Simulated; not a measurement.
(110) slab cut from the bulk of SnO₂, 15 Å of vacuum:

```yaml
crystal:
  lattice:
    - [3.21207, 0.00000, 0.00000]
    - [0.00000, 6.74434, 0.00000]
    - [0.00000, 0.00000, 27.72959]
  atoms:
    - { symbol: O, position: [0.00000, 0.00000, 0.27047] }
    - { symbol: Sn, position: [0.00000, 0.50000, 0.31759] }
    - { symbol: Sn, position: [0.50000, 0.00000, 0.31759] }
    - { symbol: O, position: [0.50000, 0.30628, 0.31759] }
    - { symbol: O, position: [0.50000, 0.69372, 0.31759] }
    - { symbol: O, position: [0.00000, 0.00000, 0.36470] }
    - { symbol: O, position: [0.00000, 0.50000, 0.39208] }
    - { symbol: Sn, position: [0.00000, 0.00000, 0.43920] }
    - { symbol: Sn, position: [0.50000, 0.50000, 0.43920] }
    - { symbol: O, position: [0.50000, 0.80628, 0.43920] }
    - { symbol: O, position: [0.50000, 0.19372, 0.43920] }
    - { symbol: O, position: [0.00000, 0.50000, 0.48631] }
    - { symbol: O, position: [0.00000, 0.00000, 0.51369] }
    - { symbol: Sn, position: [0.00000, 0.50000, 0.56080] }
    - { symbol: Sn, position: [0.50000, 0.00000, 0.56080] }
    - { symbol: O, position: [0.50000, 0.30628, 0.56080] }
    - { symbol: O, position: [0.50000, 0.69372, 0.56080] }
    - { symbol: O, position: [0.00000, 0.00000, 0.60792] }
    - { symbol: O, position: [0.00000, 0.50000, 0.63530] }
    - { symbol: Sn, position: [0.00000, 0.00000, 0.68241] }
    - { symbol: Sn, position: [0.50000, 0.50000, 0.68241] }
    - { symbol: O, position: [0.50000, 0.80628, 0.68241] }
    - { symbol: O, position: [0.50000, 0.19372, 0.68241] }
    - { symbol: O, position: [0.00000, 0.50000, 0.72953] }
```

Method: DFT PBEsol, scalar-relativistic, plane waves, PAW. Cutoff 420 eV; k points 8×4×1 on the computed 24-atom cell (Γ-centred); Gaussian smearing, width 0.05 eV; no spin polarisation. The cell repeats along c with a dipole correction in the vacuum.

This base run converges in 10 iterations with a largest force of 2.440 eV/Å.

One setting at a time is then changed, some of them on purpose to poor values; changes count from the base run, energies are extrapolated to zero smearing, γ keeps the base's bulk energy, atoms stay where they are, a change of functional drops any dispersion correction, and risky runs are capped at 50 to 100 iterations.

**Question.** What happens with the slab thickened to 36 atoms (same faces, atoms at the bulk's places)?

**Answer.** It converges in 10 iterations; ΔE (meV/atom) -57.4, Δγ (J/m²) 0.000, largest force (eV/Å) 2.436.

**Question.** What happens with occupations gaussian 0.5 eV?

**Answer.** It converges in 9 iterations; ΔE (meV/atom) +1.4, Δγ (J/m²) +0.012, largest force (eV/Å) 2.242, largest change of a force (eV/Å) 0.198.

**Question.** What happens with functional r2SCAN (500 eV)?

**Answer.** It converges in 10 iterations; largest force (eV/Å) 2.774, largest change of a force (eV/Å) 0.333.

**Question.** What happens with vacuum of 5 Å?

**Answer.** It converges in 10 iterations; ΔE (meV/atom) -1.3, Δγ (J/m²) -0.011, largest force (eV/Å) 2.430, largest change of a force (eV/Å) 0.029.

**Question.** What happens with field of 0.6 V/Å along c?

**Answer.** It converges in 19 iterations; ΔE (meV/atom) -11.0, largest force (eV/Å) 2.532, largest change of a force (eV/Å) 0.241.

In some of the runs (vacuum 5) charge leaks into the vacuum, so their work functions can be off.

Cost: 9 runs of about 15 core-minutes in all, on Intel Xeon 6975P-C (Granite Rapids) (shared hosts).